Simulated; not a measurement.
Crystal: Gd.

```xyz
1
Lattice="-2.0250 2.0250 2.0250 2.0250 -2.0250 2.0250 2.0250 2.0250 -2.0250" Properties=species:S:1:pos:R:3 pbc="T T T"
Gd    0.0000    0.0000    0.0000
```

This isn't the form of Gd at room conditions, which is hcp.

Base run:

```yaml
Program: an electronic-structure code
Functional: r2SCAN
Potentials_or_basis: all-electron LAPW, scalar-relativistic
Cutoff: 163 eV (chosen from the basis error)
Basis_error_allowed: 0.001 eV/atom
k_mesh: 9 × 9 × 9
Occupations: fermi-dirac, width 0.05 eV
Spin: collinear spin, ferromagnetic start
Starting_moments: "[7.0] μB"
```

Its results: pressure 0.4 GPa; net moment 7.99 μB per cell; site moments Gd +7.73 μB.

Q: After a change of settings the same cell gave: pressure 1.6 GPa; net moment 7.61 μB per cell; site moments Gd +7.44 μB. Which change was it?
A. functional from r2SCAN to PBEsol
B. functional from r2SCAN to LDA
C. functional from r2SCAN to RPBE; occupations from fermi-dirac, width 0.05 eV to gaussian, width 0.1 eV

A: C.

Caveats: an open f shell can end in a state above the lowest.

Runs at the PBE level aren't shown here.

Wall times: LDA band structure, 6.5 s; PBEsol band structure, 8.4 s; RPBE single point, 8.7 s; r2SCAN band structure, 15 s. They ran on 2 threads of Intel Xeon Platinum 8175M (Skylake/Cascade Lake) or Intel Xeon Platinum 8488C (Sapphire Rapids). This isn't a like-for-like benchmark. The hosts were shared with other jobs. The program was a development build.
